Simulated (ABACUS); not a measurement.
The system is TaAl3.

```
Ta Al
1.0
    -1.92060    1.92060    4.27010
     1.92060   -1.92060    4.27010
     1.92060    1.92060   -4.27010
Ta Al
1 3
Direct
  0.50000 0.50000 0.00000
  0.25000 0.75000 0.50000
  0.75000 0.25000 0.50000
  0.00000 0.00000 0.00000
```

Below is the output of ABACUS 3.10.1 for this cell. Logs are shortened: lines on timing, memory, paths and dates and some standing lists are left out, and cuts for length are marked.

```text
ABACUS v3.10.1

               Atomic-orbital Based Ab-initio Computation at UStc

 ------------------------------------------------------------------------------------

 READING GENERAL INFORMATION
                           global_out_dir = OUT.TaAl3/
                           global_in_card = INPUT
                               pseudo_dir = ./
                              orbital_dir =
                                    DSIZE = 4
                                    GSIZE = 1
[... 5 lines left out ...]

 READING ATOM TYPE 1
                               atom label = Ta
                      L=0, number of zeta = 1
                      L=1, number of zeta = 1
                      L=2, number of zeta = 1
             number of atom for this type = 1

 READING ATOM TYPE 2
                               atom label = Al
                      L=0, number of zeta = 1
                      L=1, number of zeta = 1
                      L=2, number of zeta = 1
             number of atom for this type = 3

                        TOTAL ATOM NUMBER = 4
DIRECT COORDINATES
    atom                   x                   y                   z     mag                  vx                  vy                  vz
taud_Ta1            0.5000000000        0.5000000000        0.0000000000  0.0000        0.0000000000        0.0000000000        0.0000000000
taud_Al1            0.2500000000        0.7500000000        0.5000000000  0.0000        0.0000000000        0.0000000000        0.0000000000
taud_Al2            0.7500000000        0.2500000000        0.5000000000  0.0000        0.0000000000        0.0000000000        0.0000000000
taud_Al3            0.0000000000        0.0000000000        0.0000000000  0.0000        0.0000000000        0.0000000000        0.0000000000

                          Volume (Bohr^3) = 425.176
                             Volume (A^3) = 63.0045

 Lattice vectors: (Cartesian coordinate: in unit of a_0)
              -1.9206             +1.9206             +4.2701
              +1.9206             -1.9206             +4.2701
              +1.9206             +1.9206             -4.2701
 Reciprocal vectors: (Cartesian coordinate: in unit of 2 pi/a_0)
[... 330 lines left out ...]
 E_one_elec     -40.1457360069       -546.2107600973
 E_Hartree      28.5440487784        388.3617073757
 E_xc           -36.2945229564       -493.8123183985
 E_Ewald        -96.3084496398       -1310.3436806467
 E_entropy(-TS) -0.0004368147        -0.0059431683
 E_descf        0.0000000000         0.0000000000
 E_exx          0.0000000000         0.0000000000
 E_Fermi        0.8636640157         11.7507517710
----------------------------------------------------------

 charge density convergence is achieved
 final etot is -1962.0109949 eV
 EFERMI = 11.750751771 eV

 STATE ENERGY(eV) AND OCCUPATIONS    NSPIN == 1
 1/26 kpoint (Cartesian) = 0.0000 0.0000 0.0000 (3171 pws)
       1       -55.9743     0.00200000
       2       -22.5498     0.00200000
       3       -22.5498     0.00200000
       4       -22.3773     0.00200000
       5       0.796301     0.00200000
       6        7.71826     0.00200000
       7        8.71573     0.00200000
       8        8.89047     0.00200000
       9        9.49579     0.00200000
      10        9.49579     0.00200000
      11        11.9035    8.99805e-05
      12        13.0178    1.97550e-14
      13        13.0178    1.97550e-14
      14        13.4507    3.42904e-18
      15        13.6998    2.35374e-20
[... 71 lines left out ...]
       2       -22.5983     0.00800000
       3       -22.5466     0.00800000
       4       -22.3751     0.00800000
       5        3.85088     0.00800000
       6        3.98500     0.00800000
       7        6.90490     0.00800000
       8        8.42362     0.00800000
       9        9.47454     0.00800000
      10        10.4116     0.00800000
      11        11.4192     0.00798947
      12        13.3366    1.34551e-16
      13        13.3693    6.99176e-17
      14        14.2798    8.63780e-25
      15        14.8212    1.71323e-29

[... levels at 20 further k points ...]

------------------------------------------------------------------------------------------
 TOTAL-FORCE (eV/Angstrom)
------------------------------------------------------------------------------------------
                       Ta1         0.0000000000         0.0000000000         0.0000000000
                       Al1         0.0000000000         0.0000000000         0.0000000000
                       Al2         0.0000000000         0.0000000000         0.0000000000
                       Al3         0.0000000000         0.0000000000         0.0000000000
------------------------------------------------------------------------------------------

----------------------------------------------------------------
 TOTAL-STRESS (KBAR)
----------------------------------------------------------------
        16.1054690584        -0.0000000000        -0.0000000000
        -0.0000000000        16.1054690584         0.0000000000
        -0.0000000000        -0.0000000000        12.1689086781
----------------------------------------------------------------
 TOTAL-PRESSURE: 14.793282 KBAR

 --------------------------------------------
 !FINAL_ETOT_IS -1962.0109949350089664 eV
 --------------------------------------------
```

Question: Write the input and the command behind it.

Answer: Single point with PBE, no spin polarisation. The files as run (others can give the same):

INPUT
```
INPUT_PARAMETERS
suffix              TaAl3
calculation         scf
basis_type          pw
pseudo_dir          ./
symmetry            1
dft_functional      pbe
ecutwfc             58
pseudo_rcut         10
nspin               1
nbands              15
ks_solver           dav
smearing_method     fd
smearing_sigma      0.00367493
scf_thr             1e-08
scf_nmax            100
mixing_type         broyden
mixing_beta         0.7
cal_force           1
cal_stress          1
kpar                4
```

STRU
```
ATOMIC_SPECIES
Ta 180.9479 Ta.upf
Al 26.9815 Al.upf

LATTICE_CONSTANT
1.8897261246

LATTICE_VECTORS
-1.9206000000 1.9206000000 4.2701000000
1.9206000000 -1.9206000000 4.2701000000
1.9206000000 1.9206000000 -4.2701000000

ATOMIC_POSITIONS
Direct

Ta
0.0
1
0.5000000000 0.5000000000 0.0000000000 1 1 1

Al
0.0
3
0.2500000000 0.7500000000 0.5000000000 1 1 1
0.7500000000 0.2500000000 0.5000000000 1 1 1
0.0000000000 0.0000000000 0.0000000000 1 1 1
```

KPT
```
K_POINTS
0
Gamma
10 10 10 0 0 0
```

Potentials or basis: PseudoDojo NC SR 0.4.1 PBE standard, plane waves.
The run is started by
```bash
$ OMP_NUM_THREADS=1 mpirun -np 4 abacus > log
```

Caveat: there are fewer bands than atomic start orbitals, so a level may be missed at k points of high symmetry.

Run time: the PBE single point behind this (4 atoms in its input) needed 28 s of wall time on 4 MPI ranks of Intel Xeon Platinum 8375C (Ice Lake). The host was shared with other jobs, which can slow a run.
